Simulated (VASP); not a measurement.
**Si: electric field gradients with PBE**

Crystal: Si.

```
Si
1.0
     0.00000    0.00000    2.46635
     2.62054    0.00000    0.00000
     0.00000    4.53891    0.00000
Si
2
Direct
  0.86500 0.02041 0.90928
  0.13500 0.47959 0.59072
```

This isn't the form of Si at room conditions, which is diamond.

The cell isn't the ideal one: all atoms moved at random, sigma 0.4 Å a component.

```json
{"Program": "VASP 6.6.1", "Task": "electric field gradients", "Functional": "PBE", "Potentials or basis": "VASP PAW PBE potentials, release 64 (Si)", "Cutoff": "520 eV", "k mesh": "11 × 10 × 6", "Occupations": "gaussian, width 0.02 eV", "Spin": "no spin polarisation", "Further INCAR settings": "ALGO = Normal; EDIFF = 1e-08"}
```

| Property | Result |
| --- | --- |
| Pressure | 42.6 GPa |
| Largest force | 8.111 eV/Å |
| Band gap on the k mesh | none (metal or under the smearing width) |

Forces in eV/Å, atoms in the order of the input:
```
Si  -1.517  7.675 -2.139
Si   1.517 -7.675  2.139
```

Stress tensor (GPa, compression positive):
```
 45.71 -12.05   4.45
-12.05  54.28 -18.59
  4.45 -18.59  27.72
```

Levels at points of the mesh, in eV from the Fermi level:
```
           k point  band 2  band 3  band 4  band 5  band 6  band 7
(0.00, 0.00, 0.00)   -7.46   -5.12    2.64    4.16    5.81    7.41
(0.00, 0.50, 0.00)  -10.50   -2.86   -2.72    0.22    0.70   10.36
(0.00, 0.00, 0.50)   -9.78    0.09    2.78    3.21    4.44    6.25
(0.00, 0.50, 0.50)  -10.25   -4.86   -4.56    4.93    5.57    7.86
```

Electric field gradients, principal values (V/Å²):
```tsv
atom	Vxx	Vyy	Vzz
1 Si	14.684	33.265	-47.949
2 Si	14.684	33.265	-47.949
```

Wall time 90 s on 1 thread of Intel(R) Xeon(R) Platinum 8259CL CPU @ 2.50GHz (Skylake/Cascade Lake), on a shared host, peak memory 0.18 GiB.

Caveat: the pressure on the cell as given is tens of GPa; forces of over 1 eV/Å show positions far from the minimum, so gaps and moduli don't describe the material at rest.
